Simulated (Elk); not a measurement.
# Pb: single point with PBEsol

Crystal: Pb.

```
Pb
1.0
    -0.00696    2.46968    2.44843
     2.44759   -0.02698    2.46845
     2.45382    2.49594   -0.03322
Pb
1
Direct
  0.98764 0.00709 0.01656
```

The cell isn't the ideal one: cell strained at random at fixed volume.

```
Program             : Elk 11.2.3 (patched build)
Task                : single point
Functional          : PBEsol
Potentials or basis : APW+lo converged
rgkmax              : 10
k mesh              : 9 × 9 × 9
Occupations         : fermi-dirac, width 0.05 eV
Spin                : no spin polarisation
```

The band gap on the k mesh is none (metal or under the smearing width). The density of states at the Fermi level is 0.39 states/eV per cell.

Levels at points of the mesh, in eV from the Fermi level:
| k point | band 3 | band 4 | band 5 | band 6 | band 7 | band 8 | band 9 | band 10 | band 11 | band 12 |
| --- | --- | --- | --- | --- | --- | --- | --- | --- | --- | --- |
| (0.00, 0.00, 0.00) | -16.81 | -16.68 | -16.67 | -11.63 | 7.33 | 7.53 | 7.82 | 9.91 | 11.40 | 12.37 |

Wall time 54 s on 2 threads of AMD EPYC 9R45 96-Core Processor (Zen 5), with other jobs on the host, peak memory 0.18 GiB.

Caveat: some core charge leaks from the spheres. Spin-orbit coupling is left out, which matters for the levels of Pb.
